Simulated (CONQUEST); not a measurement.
The system is As.

```
CELL_PARAMETERS angstrom
3.65000 0.00000 0.00000
0.00000 4.47000 0.00000
0.00000 0.00000 11.00000
ATOMIC_POSITIONS crystal
As 0.00000 0.56000 0.39000
As 0.50000 0.56000 0.89000
As 0.00000 0.94000 0.89000
As 0.50000 0.94000 0.39000
As 0.00000 0.44000 0.61000
As 0.50000 0.44000 0.11000
As 0.00000 0.06000 0.11000
As 0.50000 0.06000 0.61000
```

This isn't the form of As at room conditions, which is rhombohedral.

- Program: CONQUEST 1.3
- Task: single point
- Functional: PBEsol
- Potentials or basis: PseudoDojo NC PBEsol, DZP, grid cutoff 120 Ha
- k mesh: 7 × 6 × 3
- Occupations: fermi-dirac, width 0.05 eV
- Spin: no spin polarisation

On this cell: pressure 2.0 GPa; largest force 0.335 eV/Å; band gap on the k mesh none (metal or under the smearing width).

The same run follows on a disturbed copy (atoms moved at random, drawn with an rms of 0.05 Å):

```
As
1.0
     3.65000    0.00000    0.00000
     0.00000    4.47000    0.00000
     0.00000    0.00000   11.00000
As
8
Direct
  0.48936 0.55866 0.88601
  0.98936 0.55866 0.38601
  0.49591 0.93966 0.39063
  0.99591 0.93966 0.89063
  0.00540 0.43957 0.61289
  0.50540 0.43957 0.11289
  0.00337 0.05694 0.11090
  0.50338 0.05694 0.61090
```

What changes?

The energy (extrapolated to zero smearing) moves by -0.0 meV/atom; pressure 0.9 GPa; largest force 0.346 eV/Å; band gap on the k mesh none (metal or under the smearing width).

Forces on the atoms (eV/Å):
```
As   0.209 -0.096  0.207
As   0.209 -0.096  0.207
As  -0.099  0.120 -0.309
As  -0.099  0.120 -0.309
As  -0.104  0.022 -0.202
As  -0.104  0.022 -0.202
As  -0.014 -0.048  0.295
As  -0.014 -0.048  0.295
```

Stress tensor (GPa, compression positive):
```
 2.65 -0.53 -0.48
-0.53 -0.07 -0.08
-0.48 -0.08  0.26
```

Caveats: the box holds several primitive cells, so bands are folded and the points are those of the box's own zone; the basis of atomic orbitals isn't converged, which shifts pressures, moduli and gaps; this functional lacks dispersion, which binds the layers, so the pressure and a relaxed spacing across them are unreliable (some runs).

Timing: of two timed runs behind this (PBEsol single point), the shorter took 1.9 min of wall time and the longer 2.1 min, on one thread of Intel Xeon Platinum 8259CL (Skylake/Cascade Lake). Launch command: `OMP_NUM_THREADS=1 Conquest`. The hosts were shared, so the times are rough.
